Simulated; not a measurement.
Crystal: EuAl4.

```
Eu Al
1.0
    -2.16794    2.16794    5.59596
     2.16794   -2.16794    5.59596
     2.16794    2.16794   -5.59596
Eu Al
1 4
Direct
  0.00000 0.00000 0.00000
  0.38578 0.38578 0.00000
  0.61422 0.61422 0.00000
  0.25000 0.75000 0.50000
  0.75000 0.25000 0.50000
```

The cell is a database's computed one.

Base run:

- Program: an electronic-structure code
- Functional: PBE
- Potentials or basis: built-in PAW
- Cutoff: 420 eV (not typed: the program's choice for these potentials)
- k mesh: 7 × 7 × 7
- Occupations: fermi-dirac, width 0.05 eV
- Spin: collinear spin, ferromagnetic start
- Starting moments: [8.8, 0.0, 0.0, 0.0, 0.0] μB
- Fixed moment: 8.8 μB

Its results: pressure 1.7 GPa; site moments Eu +7.01; Al +0.13, +0.11 μB; largest force 0.134 eV/Å.

Q: The run is repeated on the same cell with these changes: fixed moment from 8.8 μB to 10.5 μB; moments at the start from [8.8, 0.0, 0.0, 0.0, 0.0] to [10.5, 0.0, 0.0, 0.0, 0.0]. What comes out?

A: Pressure 4.0 GPa; site moments Eu +7.18; Al +0.25 μB; largest force 0.188 eV/Å.

Caveats: the total moment is fixed, so each spin has its own Fermi level; the thresholds are loose for stress.

Run times: of two timed runs behind this (PBE single point; inputs of 5 atoms), the shorter needed 8.7 s of wall time and the longer 11 s, on 2 threads of Arm Neoverse V1. The hosts were shared, so the times are rough. The program was a development build.
